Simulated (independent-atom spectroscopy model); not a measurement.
## X-ray fluorescence of HgSO₄

Material: HgSO₄, density 6.521 g/cm³ (from a cell in the Crystallography Open Database). Calculated with the Sherman equation for a thick sample under monochromatic light: primary fluorescence only, ideal detector. Only a fixed set of main lines is modelled (Kα, Kβ; from Sc Lℓ, Lη, Lα, Lβ1-4,6,15, Lγ1-3; from Gd Mα and Mβ, which are rough), and Siegbahn partners within 80 eV are merged at their weighted mean. Lines under 1 keV or 0.3 % are left out.

Conditions: 17.479 keV photons, incidence 60°, take-off 40° from the surface.

| energy (keV) | assignment | relative intensity | depth (μm) |
| --- | --- | --- | --- |
| 2.195 | Hg Mα1,2 | 2.7 | 1.1 |
| 2.281 | Hg Mβ | 1.7 | 1.2 |
| 8.722 | Hg Lℓ | 4.6 | 5.3 |
| 9.899 | Hg Lα2 | 11.2 | 6.6 |
| 9.989 | Hg Lα1 | 100.0 | 6.7 |
| 10.647 | Hg Lη | 1.9 | 7.3 |
| 11.481 | Hg Lβ6 | 1.7 | 8.1 |
| 11.561 | Hg Lβ4 | 6.8 | 8.2 |
| 11.824 | Hg Lβ1 | 79.4 | 8.5 |
| 11.923 | Hg Lβ2,15 | 26.9 | 8.6 |
| 11.992 | Hg Lβ3 | 8.1 | 8.6 |
| 13.830 | Hg Lγ1 | 12.4 | 6.6 |
| 14.158 | Hg Lγ2 | 1.4 | 6.9 |
| 14.262 | Hg Lγ3 | 1.5 | 5.7 |

The depth is the 1/e sampling depth of each line in this geometry.

No peak is listed for S, O: its lines are not excited, lie outside the range or fall under the cut.
